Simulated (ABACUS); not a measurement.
# CdTe (P6_3mc) in ABACUS: equation of state

Aim: energy against volume of CdTe in PBEsol, for its equilibrium volume and stiffness.

Everything below comes from runs of ABACUS 3.10.1. Logs are shortened: lines on timing, memory, paths and dates and some standing lists are left out, and cuts for length are marked.

## Step 1: The crystal as given

Symmetry: P6_3mc, No. 186, hexagonal system. Conventional cell: a = 4.633 Å, b = 4.633 Å, c = 7.602 Å, α = 90.00°, β = 90.00°, γ = 120.00°. Te (site symmetry 3m) is surrounded by 4 Cd at 2.84 to 2.85 Å. Around Cd (site symmetry 3m) lie 4 Te at 2.84 to 2.85 Å.

Measurements of this composition are mostly on another form, of space group No. 216.

## Step 2: Equation of state, PBEsol, 33.21 Å³/atom (volume scaled by 0.94)

INPUT

```
INPUT_PARAMETERS
suffix              CdTe
calculation         scf
basis_type          pw
pseudo_dir          ./
symmetry            1
dft_functional      pbesol
ecutwfc             103
pseudo_rcut         7
nspin               1
nbands              44
ks_solver           dav
smearing_method     fd
smearing_sigma      0.00367493
scf_thr             1e-08
scf_nmax            100
mixing_type         broyden
mixing_beta         0.7
cal_force           1
cal_stress          1
kpar                4
```

STRU

```
ATOMIC_SPECIES
Te 127.6000 Te.upf
Cd 112.4140 Cd.upf

LATTICE_CONSTANT
1.8897261246

LATTICE_VECTORS
4.5386841422 0.0000000000 0.0000000000
-2.2693420711 3.9306157669 0.0000000000
0.0000000000 0.0000000000 7.4472369560

ATOMIC_POSITIONS
Direct

Te
0.0
2
0.6666666667 0.3333333333 0.8746354400 1 1 1
0.3333333333 0.6666666667 0.3746354400 1 1 1

Cd
0.0
2
0.6666666667 0.3333333333 0.5003645600 1 1 1
0.3333333333 0.6666666667 0.0003645600 1 1 1
```

KPT

```
K_POINTS
0
Gamma
7 7 4 0 0 0
```

Potentials or basis: PseudoDojo NC SR 0.4.1 PBEsol standard, plane waves.

Command:

```bash
OMP_NUM_THREADS=1 mpirun -np 4 abacus > log
```

running log:

```text
ABACUS v3.10.1

               Atomic-orbital Based Ab-initio Computation at UStc

 ------------------------------------------------------------------------------------

 READING GENERAL INFORMATION
                           global_out_dir = OUT.CdTe/
                           global_in_card = INPUT
                               pseudo_dir = ./
                              orbital_dir =
                                    DSIZE = 4
                                    GSIZE = 1

 READING UNITCELL INFORMATION
                                    ntype = 2
                  lattice constant (Bohr) = 1.88973
              lattice constant (Angstrom) = 1

 READING ATOM TYPE 1
                               atom label = Te
                      L=0, number of zeta = 1
                      L=1, number of zeta = 1
                      L=2, number of zeta = 1
             number of atom for this type = 2

 READING ATOM TYPE 2
                               atom label = Cd
                      L=0, number of zeta = 1
                      L=1, number of zeta = 1
                      L=2, number of zeta = 1
             number of atom for this type = 2

                        TOTAL ATOM NUMBER = 4
DIRECT COORDINATES
    atom                   x                   y                   z     mag                  vx                  vy                  vz
taud_Te1            0.6666666667        0.3333333333        0.8746354400  0.0000        0.0000000000        0.0000000000        0.0000000000
taud_Te2            0.3333333333        0.6666666667        0.3746354400  0.0000        0.0000000000        0.0000000000        0.0000000000
taud_Cd1            0.6666666667        0.3333333333        0.5003645600  0.0000        0.0000000000        0.0000000000        0.0000000000
taud_Cd2            0.3333333333        0.6666666667        0.0003645600  0.0000        0.0000000000        0.0000000000        0.0000000000

                          Volume (Bohr^3) = 896.566
                             Volume (A^3) = 132.857

 Lattice vectors: (Cartesian coordinate: in unit of a_0)
             +4.53868                  +0                  +0
             -2.26934            +3.93062                  +0
                   +0                  +0            +7.44724
 Reciprocal vectors: (Cartesian coordinate: in unit of 2 pi/a_0)
            +0.220328           +0.127207                  -0
                   -0           +0.254413                  -0
                   +0                  -0           +0.134278
 The esolver type has been set to : ksdft_pw

                PAO radial cut off (Bohr) = 7

 Read in pseudopotential file is Te.upf
                     pseudopotential type = NC
          exchange-correlation functional = PBESOL
                 nonlocal core correction = 1
                        valence electrons = 16
                                     lmax = 2
                           number of zeta = 3
                     number of projectors = 6
                           L of projector = 0
[... 5 lines left out ...]
                PAO radial cut off (Bohr) = 7

 Read in pseudopotential file is Cd.upf
                     pseudopotential type = NC
          exchange-correlation functional = PBESOL
                 nonlocal core correction = 1
                        valence electrons = 20
                                     lmax = 2
                           number of zeta = 4
                     number of projectors = 6
                           L of projector = 0
                           L of projector = 0
                           L of projector = 1
                           L of projector = 1
                           L of projector = 2
                           L of projector = 2
     initial pseudo atomic orbital number = 38

 SETUP THE ELECTRONS NUMBER
            electron number of element Te = 16
      total electron number of element Te = 32
            electron number of element Cd = 20
      total electron number of element Cd = 40
            AUTOSET number of electrons:  = 72
                           occupied bands = 36
                                   NBANDS = 44
                                   NLOCAL = 36

%%%%%%%%%%%%%%%%%%%%%%%%%%%%%%%%%%%%%%%%%%%%%%%%%%%%%%%%%%%%%%%%%%%%%%%%%%%%%%%%%%%%%%%%%%%%%%%%%%%%%%%%%%
 Warning: the number of valence electrons in pseudopotential > 6 for Te: [Kr] 4d10 5s2 5p4
 Warning: the number of valence electrons in pseudopotential > 12 for Cd: [Kr] 4d10 5s2
 Pseudopotentials with additional electrons can yield (more) accurate outcomes, but may be less efficient.
 If you're confident that your chosen pseudopotential is appropriate, you can safely ignore this warning.
%%%%%%%%%%%%%%%%%%%%%%%%%%%%%%%%%%%%%%%%%%%%%%%%%%%%%%%%%%%%%%%%%%%%%%%%%%%%%%%%%%%%%%%%%%%%%%%%%%%%%%%%%%

 SETUP THE PLANE WAVE BASIS
 energy cutoff for charge/potential (unit:Ry) = 412
            fft grid for charge/potential = [ 60, 60, 96 ]
                        fft grid division = [ 1, 1, 1 ]
        big fft grid for charge/potential = [ 60, 60, 96 ]
[... 75 lines left out ...]
                             BRAVAIS TYPE = 4
                     BRAVAIS LATTICE NAME = 04. Hexagonal cell
                                    ibrav = 4
                       right hand lattice = 1
(for k-lattice: )
                             BRAVAIS TYPE = 4
                     BRAVAIS LATTICE NAME = 04. Hexagonal cell
                                    ibrav = 4
                       right hand lattice = 1
                        ROTATION MATRICES = 24
                               nkstot_ibz = 24
K-POINTS REDUCTION ACCORDING TO SYMMETRY
     IBZ    DIRECT_X    DIRECT_Y    DIRECT_Z  WEIGHT  ibz2bz
       1  0.00000000  0.00000000  0.00000000  0.0051       0
       2 -0.14285714  0.14285714  0.00000000  0.0306       1
       3 -0.28571429  0.28571429  0.00000000  0.0306       2
       4 -0.42857143  0.42857143  0.00000000  0.0306       3
       5 -0.14285714  0.28571429  0.00000000  0.0306       8
       6 -0.28571429  0.42857143  0.00000000  0.0612       9
[... 16 lines left out ...]
      23  0.42857143  0.42857143  0.50000000  0.0306     108
      24  0.42857143  0.28571429  0.50000000  0.0306     114

                               nkstot now = 24
[... K-POINTS DIRECT COORDINATES: 24 rows ...]

           k-point number in this process = 6
       minimum distributed K point number = 6
[... stars of the k points ...]

[... K-POINTS CARTESIAN COORDINATES: 6 rows ...]

[... K-POINTS DIRECT COORDINATES: 6 rows ...]

 SETUP PLANE WAVES FOR WAVE FUNCTIONS
     energy cutoff for wavefunc (unit:Ry) = 103
              fft grid for wave functions = [ 60, 60, 96 ]
                    number of plane waves = 17609
                         number of sticks = 559

 PARALLEL PW FOR WAVE FUNCTIONS
     PROC   COLUMNS(POT)             PW
        1            559          17609
 --------------- sum -------------------
        1            559          17609

 SETUP NONLOCAL PSEUDOPOTENTIALS IN PLANE WAVE BASIS
 Te non-local projectors:
 projector 1 L=0
 projector 2 L=0
 projector 3 L=1
 projector 4 L=1
 projector 5 L=2
 projector 6 L=2
 Cd non-local projectors:
 projector 1 L=0
 projector 2 L=0
 projector 3 L=1
 projector 4 L=1
 projector 5 L=2
 projector 6 L=2
      TOTAL NUMBER OF NONLOCAL PROJECTORS = 72

 Init Non-Local PseudoPotential table :
 Init Non-Local-Pseudopotential done.

                                     npwx = 15848

 Make real space PAO into reciprocal space.
       max mesh points in Pseudopotential = 701
     dq(describe PAO in reciprocal space) = 0.01
                                    max q = 1222

 number of pseudo atomic orbitals for Te is 3
WARNING: norm of atomic wavefunction # 2 of atomic type Te is 0.999977, renormalized
WARNING: norm of atomic wavefunction # 3 of atomic type Te is 0.99875, renormalized

 number of pseudo atomic orbitals for Cd is 4
WARNING: norm of atomic wavefunction # 3 of atomic type Cd is 0.999996, renormalized
WARNING: norm of atomic wavefunction # 4 of atomic type Cd is 0.997645, renormalized

 -------------------------------------------
 SELF-CONSISTENT
 -------------------------------------------

                                 init_chg = atomic

 PW ALGORITHM --------------- ION=   1  ELEC=   1--------------------------------

 Notice: Threshold on eigenvalues was too large.
 hsover_error=0.72 > DRHO=0.104807
 Origin diag ethr = 0.01
 New diag ethr = 0.000145565

 Density error is 0.105879101579
                          Error Threshold = 0.00014556507824
----------------------------------------------------------
     Energy           Rydberg                 eV
----------------------------------------------------------
 E_KohnSham     -1119.6284392174     -15233.3264162029
 E_Harris       -1124.3093769347     -15297.0138411417
 E_Fermi        0.6018961744         8.1892175765
----------------------------------------------------------
[... 63 lines left out ...]
 Density error is 8.80021174352e-09
                          Error Threshold = 1.50893245236e-10
----------------------------------------------------------
     Energy           Rydberg                 eV
----------------------------------------------------------
 E_KohnSham     -1119.6590965464     -15233.7435305637
 E_KS(sigma->0) -1119.6590962996     -15233.7435272055
 E_Harris       -1119.6575831572     -15233.7229398462
 E_band         -114.2937814631      -1555.0466738647
 E_one_elec     -723.9740358104      -9850.1720910778
 E_Hartree      376.9307272672       5128.4056421178
 E_xc           -193.7880835195      -2636.6221403644
 E_Ewald        -578.8277039901      -7875.3549345228
 E_entropy(-TS) -0.0000004937        -0.0000067165
 E_descf        0.0000000000         0.0000000000
 E_exx          0.0000000000         0.0000000000
 E_Fermi        0.6090312836         8.2862957177
----------------------------------------------------------

 charge density convergence is achieved
 final etot is -15233.743531 eV
 EFERMI = 8.2862957177 eV

 STATE ENERGY(eV) AND OCCUPATIONS    NSPIN == 1
 1/6 kpoint (Cartesian) = 0.0000 0.0000 0.0000 (15831 pws)
       1       -94.2361      0.0102041
       2       -94.2361      0.0102041
       3       -55.3255      0.0102041
       4       -55.3255      0.0102041
       5       -55.3255      0.0102041
       6       -55.3255      0.0102041
[... 266 lines left out ...]
      43        14.5925    2.05456e-56
      44        14.9633    1.23621e-59

------------------------------------------------------------------------------------------
 TOTAL-FORCE (eV/Angstrom)
------------------------------------------------------------------------------------------
                       Te1         0.0000000000         0.0000000000        -0.0039404756
                       Te2         0.0000000000         0.0000000000        -0.0039404756
                       Cd1         0.0000000000         0.0000000000         0.0039404756
                       Cd2         0.0000000000         0.0000000000         0.0039404756
------------------------------------------------------------------------------------------

----------------------------------------------------------------
 TOTAL-STRESS (KBAR)
----------------------------------------------------------------
        13.2215813393        -0.0000000000         0.0000000000
         0.0000000000        13.2215813393         0.0000000000
        -0.0000000000         0.0000000000        13.0966499451
----------------------------------------------------------------
 TOTAL-PRESSURE: 13.179938 KBAR

 --------------------------------------------
 !FINAL_ETOT_IS -15233.7435305636990961 eV
 --------------------------------------------
```

Wall time 86 s (4 MPI ranks of AMD EPYC 9R45 (Zen 5), shared host); peak memory 1.5 GiB.

Results:

```yaml
Free_energy: -15233.7435 eV
Pressure: 1.3 GPa
Largest_force: 0.004 eV/Å
Band_gap_on_the_k_mesh: 0.77 eV, direct
```

Caveat: spin-orbit coupling is left out, which moves the levels of the heavy elements.

## Step 3: Equation of state, PBEsol, 33.92 Å³/atom (volume scaled by 0.96)

INPUT is that of step 2.

STRU, as its differences from that of step 2:

```diff
@@ -8,5 +8,5 @@
 LATTICE_VECTORS
-4.5386841422 0.0000000000 0.0000000000
--2.2693420711 3.9306157669 0.0000000000
-0.0000000000 0.0000000000 7.4472369560
+4.5706477597 0.0000000000 0.0000000000
+-2.2853238799 3.9582970716 0.0000000000
+0.0000000000 0.0000000000 7.4996840146
```

KPT is that of step 2.

Potentials or basis: PseudoDojo NC SR 0.4.1 PBEsol standard, plane waves.

Command:

```bash
OMP_NUM_THREADS=1 mpirun -np 4 abacus > log
```

It took 86 s on 4 MPI ranks of AMD EPYC 9R45 (Zen 5), shared host; peak memory 1.6 GiB.

Results (log left out):

```yaml
Free_energy: -15233.7588 eV
Pressure: 0.4 GPa
Band_gap_on_the_k_mesh: 0.71 eV, direct
```

Caveat: spin-orbit coupling is left out, which moves the levels of the heavy elements.

## Step 4: Equation of state, PBEsol, 34.63 Å³/atom (volume scaled by 0.98)

INPUT is that of step 3.

STRU, as its differences from that of step 3:

```diff
@@ -8,5 +8,5 @@
 LATTICE_VECTORS
-4.5706477597 0.0000000000 0.0000000000
--2.2853238799 3.9582970716 0.0000000000
-0.0000000000 0.0000000000 7.4996840146
+4.6021704645 0.0000000000 0.0000000000
+-2.3010852323 3.9855965348 0.0000000000
+0.0000000000 0.0000000000 7.5514076078
```

KPT is that of step 3.

Command:

```bash
OMP_NUM_THREADS=1 mpirun -np 4 abacus > log
```

It took 86 s on 4 MPI ranks of AMD EPYC 9R45 (Zen 5), shared host; peak memory 1.6 GiB.

Results (log left out):

* Free energy: -15233.7582 eV
* Pressure: -0.5 GPa
* Band gap on the k mesh: 0.65 eV, direct

Caveat: spin-orbit coupling is left out, which moves the levels of the heavy elements.

## Step 5: Equation of state, PBEsol, 35.33 Å³/atom

INPUT is that of step 4.

STRU, as its differences from that of step 4:

```diff
@@ -8,5 +8,5 @@
 LATTICE_VECTORS
-4.6021704645 0.0000000000 0.0000000000
--2.3010852323 3.9855965348 0.0000000000
-0.0000000000 0.0000000000 7.5514076078
+4.6332671542 0.0000000000 0.0000000000
+-2.3166335771 4.0125270580 0.0000000000
+0.0000000000 0.0000000000 7.6024321800
```

KPT is that of step 4.

Command:

```bash
OMP_NUM_THREADS=1 mpirun -np 4 abacus > log
```

Run time: 90 s. Hardware: 4 MPI ranks of AMD EPYC 9R45 (Zen 5), shared host; peak memory 1.6 GiB.

Results (log left out):

* Free energy: -15233.7435 eV
* Pressure: -1.2 GPa
* Largest force: 0.005 eV/Å
* Band gap on the k mesh: 0.58 eV, direct

Caveat: spin-orbit coupling is left out, which moves the levels of the heavy elements.

## Step 6: Equation of state, PBEsol, 36.04 Å³/atom (volume scaled by 1.02)

INPUT is that of step 5.

STRU, as its differences from that of step 5:

```diff
@@ -8,5 +8,5 @@
 LATTICE_VECTORS
-4.6332671542 0.0000000000 0.0000000000
--2.3166335771 4.0125270580 0.0000000000
-0.0000000000 0.0000000000 7.6024321800
+4.6639519369 0.0000000000 0.0000000000
+-2.3319759684 4.0391008593 0.0000000000
+0.0000000000 0.0000000000 7.6527808803
```

KPT is that of step 5.

Potentials or basis: PseudoDojo NC SR 0.4.1 PBEsol standard, plane waves.

Command:

```bash
OMP_NUM_THREADS=1 mpirun -np 4 abacus > log
```

Wall time 91 s (4 MPI ranks of AMD EPYC 9R45 (Zen 5), shared host); peak memory 1.6 GiB.

The run converged. Its results:

```
Free energy            : -15233.7164 eV
Pressure               : -1.9 GPa
Largest force          : 0.007 eV/Å
Band gap on the k mesh : 0.53 eV, direct
```

Caveat: spin-orbit coupling is left out, which moves the levels of the heavy elements.

## Step 7: Equation of state, PBEsol, 36.75 Å³/atom (volume scaled by 1.04)

INPUT is that of step 6.

STRU, as its differences from that of step 6:

```diff
@@ -8,5 +8,5 @@
 LATTICE_VECTORS
-4.6639519369 0.0000000000 0.0000000000
--2.3319759684 4.0391008593 0.0000000000
-0.0000000000 0.0000000000 7.6527808803
+4.6942381877 0.0000000000 0.0000000000
+-2.3471190938 4.0653295219 0.0000000000
+0.0000000000 0.0000000000 7.7024756551
```

KPT is that of step 6.

Command:

```bash
OMP_NUM_THREADS=1 mpirun -np 4 abacus > log
```

It took 91 s on 4 MPI ranks of AMD EPYC 9R45 (Zen 5), shared host; peak memory 1.6 GiB.

The run converged. Its results:

```yaml
Free_energy: -15233.6782 eV
Pressure: -2.5 GPa
Largest_force: 0.010 eV/Å
Band_gap_on_the_k_mesh: 0.47 eV, direct
```

Caveat: spin-orbit coupling is left out, which moves the levels of the heavy elements.

(Continued in part 2 of 2.)
